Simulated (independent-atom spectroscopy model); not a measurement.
Calculated thin-foil intensities (RBEB ionisation, xraylib yields and rates) for an ideal detector. Only a fixed set of main lines is modelled (Kα, Kβ; from Sc Lℓ, Lη, Lα, Lβ1-4,6,15, Lγ1-3; from Gd Mα and Mβ, which are rough), and Siegbahn partners within 80 eV are merged at their weighted mean. Lines under 0.5 % are left out. Conditions: 100 keV beam, spectrum up to 20 keV.

Question: Every element of the compound shows at least one peak. Which elements are present, and in what ratio?

| energy (keV) | relative intensity |
| --- | --- |
| 1.204 | 4.5 |
| 1.245 | 1.7 |
| 1.348 | 54.0 |
| 1.379 | 100.0 |
| 1.388 | 19.1 |
| 1.419 | 42.7 |
| 1.482 | 2.1 |
| 1.490 | 5.9 |
| 1.542 | 0.78 |
| 1.694 | 51.4 |
| 1.752 | 22.0 |
| 1.823 | 3.0 |
| 5.943 | 1.8 |
| 6.716 | 42.1 |
| 7.471 | 3.5 |
| 7.526 | 18.4 |
| 7.653 | 4.8 |
| 7.910 | 7.1 |
| 8.757 | 3.2 |
| 9.072 | 2.0 |
| 11.208 | 63.2 |
| 12.494 | 9.5 |
| 12.652 | 0.52 |
| 13.375 | 25.9 |
| 14.958 | 4.0 |

In this model the signal per atom, relative to the largest, is 0.926 for the peak at 1.379, 1.00 for the peak at 1.348, 0.951 for the peak at 1.694.

Answer: RbHoSe₂. Assignments: 1.204 Se Lℓ, 1.245 Se Lη, 1.348 Ho Mα1,2, 1.379 Se Lα1,2, 1.388 Ho Mβ, 1.419 Se Lβ1, 1.482 Rb Lℓ, 1.490 Se Lβ3,4, 1.542 Rb Lη, 1.694 Rb Lα1,2, 1.752 Rb Lβ1, 1.823 Rb Lβ3,4, 5.943 Ho Lℓ, 6.716 Ho Lα1,2, 7.471 Ho Lβ4, 7.526 Ho Lβ1, 7.653 Ho Lβ3, 7.910 Ho Lβ2,15, 8.757 Ho Lγ1, 9.072 Ho Lγ2,3, 11.208 Se Kα1,2, 12.494 Se Kβ1,3, 12.652 Se Kβ2, 13.375 Rb Kα1,2, 14.958 Rb Kβ1,3. Intensity over signal per atom gives Se 100.0/0.926 ≈ 110, Ho 54.0/1.00 ≈ 54, Rb 51.4/0.951 ≈ 54, in the ratio 2 : 1 : 1.
